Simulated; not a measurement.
**Y2Hf2O7: the band gap up the ladder of functionals**

An exercise on one series of results from a longer session: the logs are not shown, and one member is left open.

The runs shown are made with an electronic-structure code. PAW datasets, plane waves. Calculated at 0 K for a non-magnetic cell.

### The cell

The cell was relaxed beforehand with r2SCAN.

Space group C2/m (No. 12), monoclinic; a = 6.885 Å, b = 9.471 Å, c = 5.536 Å, β = 99.9° in the conventional setting, 16.16 Å³ an atom. Around Y lie 6 O at 2.20–2.34 Å; around Hf lie 5 O at 1.94–2.31 Å; around O lie 1 Hf at 1.96 Å and 2 Y at 2.20–2.32 Å; around O lie 2 Hf at 2.03–2.31 Å and 2 Y at 2.34 Å; around O lie 2 Hf at 1.94 Å.

Structure file:

```
CELL_PARAMETERS angstrom
3.44261 -4.73539 0.00688
3.44261 4.73539 0.00688
-0.96729 0.00000 5.45059
ATOMIC_POSITIONS crystal
Y 0.30875 0.69125 0.00000
Y 0.69125 0.30875 0.00000
Hf 0.74326 0.74326 0.60048
Hf 0.25674 0.25674 0.39952
O 0.59546 0.94077 0.79946
O 0.94077 0.59546 0.79946
O 0.55870 0.55870 0.27103
O 0.00000 0.00000 0.50000
O 0.44130 0.44130 0.72897
O 0.05923 0.40454 0.20054
O 0.40454 0.05923 0.20054
```

The first run:

input.yaml

```yaml
crystal:
  lattice:
    - [3.4426075695, -4.7353882723, 0.0068810195]
    - [3.4426075695, 4.7353882723, 0.0068810195]
    - [-0.9672889462, 0.0, 5.4505939409]
  atoms:
    - { symbol: "Y", position: [0.3087465474, 0.6912534526, 0.0] }
    - { symbol: "Y", position: [0.6912534526, 0.3087465474, 0.0] }
    - { symbol: Hf, position: [0.7432573553, 0.7432573553, 0.6004760163] }
    - { symbol: Hf, position: [0.2567426447, 0.2567426447, 0.3995239837] }
    - { symbol: O, position: [0.5954647369, 0.9407676465, 0.7994612716] }
    - { symbol: O, position: [0.9407676465, 0.5954647369, 0.7994612716] }
    - { symbol: O, position: [0.5586953879, 0.5586953879, 0.2710327892] }
    - { symbol: O, position: [0.0, 0.0, 0.5] }
    - { symbol: O, position: [0.4413046121, 0.4413046121, 0.7289672108] }
    - { symbol: O, position: [0.0592323535, 0.4045352631, 0.2005387284] }
    - { symbol: O, position: [0.4045352631, 0.0592323535, 0.2005387284] }
kpoints:
  mp_grid: { grid: [6, 6, 6] }
  band_path:
    path:
      - [[0.0, 0.0, 0.0], [-0.5, 0.5, -1.841224781966e-18], [-0.5, 0.5, 0.5], [-8.135722800089e-20, -1.115544514352e-19, 0.5], [0.0, 0.0, 0.0]]
      - [[-0.5, -2.772743548893e-17, 0.5], [0.0, 0.0, 0.0], [-0.5, -3.813151838549e-17, 5.94734485985e-18]]
    npoints: 10
hamiltonian:
  xc: pbe
scf:
  occupations: { method: fermi_dirac, width: 0.02 }
  n_extra_bands: 6
output:
  forces: true
  stress: true
  eigenvalues: true
```

Steps of the session up to this table: Band structure with PBE; Single point with r2SCAN; HSE06 at the same geometry; PBE+SOC; Single point with PBE0.

One of the session's tables, all rows but one given; the rest of the session is left out.

| level | gap (eV) |
| --- | --- |
| PBE | 4.45 |
| r2SCAN | 4.90 |
| HSE06 | 5.92 |
| PBE+SOC | 4.45 |
| PBE0 | ? |

**Question.** Estimate the row for PBE0.

**Answer.** gap (eV): 6.65. In the column «gap (eV)» it is the highest.

Meshes: PBE 6×6×6, r2SCAN 6×6×6, HSE06 4×4×4, PBE+SOC 6×6×6, PBE0 4×4×4

PBE gives the least gap, 4.45 eV, and PBE0 the largest, 6.65 eV. Against HSE06, PBE is short by 1.47 eV, at 75 % of it, and r2SCAN 83 %. PBE0 lies 0.73 eV above HSE06, which differs from it by screening the long-range exchange.

Caveats from the session: Warnings in the runs' records: stress scf threshold loose, stress exchange threshold loose.

Timing: 5 timed runs behind this (inputs of 11 atoms) needed 12 to 92 s of wall time each (median 22 s), on one NVIDIA H100 GPU, with 2 threads of AMD EPYC 7R13 (Zen 3). Of these: r2SCAN single point, 12 s; PBE band structure, 17 s; PBE0 single point, 78 s; HSE06 single point, 92 s. Each time covers all that its run computed. The hosts were shared, so the times are rough. The program was a development build.
